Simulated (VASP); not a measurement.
Wanted: the native input for a VASP 6.6.1 run.

| Item | Value |
| --- | --- |
| Task | single point |
| Functional | PBE0 |
| Potentials or basis | VASP PAW PBE potentials, release 64 (Ca_sv, Ti_sv, O) |
| Cutoff | 520 eV |
| k mesh | 4 × 4 × 4 |
| Occupations | gaussian, width 0.02 eV |
| Spin | no spin polarisation |
| Grid for exact exchange (PRECFOCK) | Fast |
| Exchange at q = 0 | default |
| Further INCAR settings | ALGO = Normal; EDIFF = 1e-07 |

The system is CaTiO3.

```xyz
5
Lattice="3.8432 0.0000 0.0000 0.0000 3.8432 0.0000 0.0000 0.0000 3.8432" Properties=species:S:1:pos:R:3 pbc="T T T"
Ca    1.9216    1.9216    1.9216
Ti    0.0000    0.0000    0.0000
O     0.0000    1.9216    0.0000
O     0.0000    0.0000    1.9216
O     1.9216    0.0000    0.0000
```

Measurements of this composition are mostly on another form, of space group No. 62.

One way to write it, as run:

POSCAR

```
CaTiO3
1.0
    3.8432000000      0.0000000000      0.0000000000
    0.0000000000      3.8432000000      0.0000000000
    0.0000000000      0.0000000000      3.8432000000
Ca Ti O
1 1 3
Direct
    0.5000000000      0.5000000000      0.5000000000
    0.0000000000      0.0000000000      0.0000000000
    0.0000000000      0.5000000000      0.0000000000
    0.0000000000      0.0000000000      0.5000000000
    0.5000000000      0.0000000000      0.0000000000
```

INCAR.step1

```
SYSTEM = CaTiO3
PREC = Accurate ; ENCUT = 520
EDIFF = 1E-5 ; ISMEAR = 0
SIGMA = 0.02 ; LREAL = .FALSE.
LASPH = .TRUE. ; NELM = 100
ALGO = Normal ; ISIF = 2
LWAVE = .TRUE. ; LCHARG = .FALSE.
GGA = PE
```

INCAR.step2

```
SYSTEM = CaTiO3
PREC = Accurate ; ENCUT = 520
EDIFF = 1E-7 ; ISMEAR = 0
SIGMA = 0.02 ; LREAL = .FALSE.
LASPH = .TRUE. ; NELM = 100
ALGO = Normal ; ISIF = 2
LWAVE = .FALSE. ; LCHARG = .FALSE.
GGA = PE ; LHFCALC = .TRUE.
AEXX = 0.25 ; PRECFOCK = Fast
ISTART = 1
```

KPOINTS

```
regular mesh
0
G
  4 4 4
  0 0 0
```

Potentials or basis: VASP PAW PBE potentials, release 64 (Ca_sv, Ti_sv, O).

The run is started by

```sh
$ cat potpaw_PBE.64/Ca_sv/POTCAR potpaw_PBE.64/Ti_sv/POTCAR potpaw_PBE.64/O/POTCAR > POTCAR
$ cp INCAR.step1 INCAR
$ mpirun -np 1 vasp_std > vasp.out
$ cp INCAR.step2 INCAR
$ mpirun -np 1 vasp_std > vasp.out
```

It gave:

The pressure is 0.4 GPa and the band gap on the k mesh is 4.15 eV, indirect (least direct gap 4.65 eV).

Caveat: the PAW data sets were made with another functional, which shifts forces and pressure a little.

Wall time 29 min on 1 thread of AMD EPYC 7R43 64-Core Processor (Zen 3), on a shared host, peak memory 0.14 GiB.
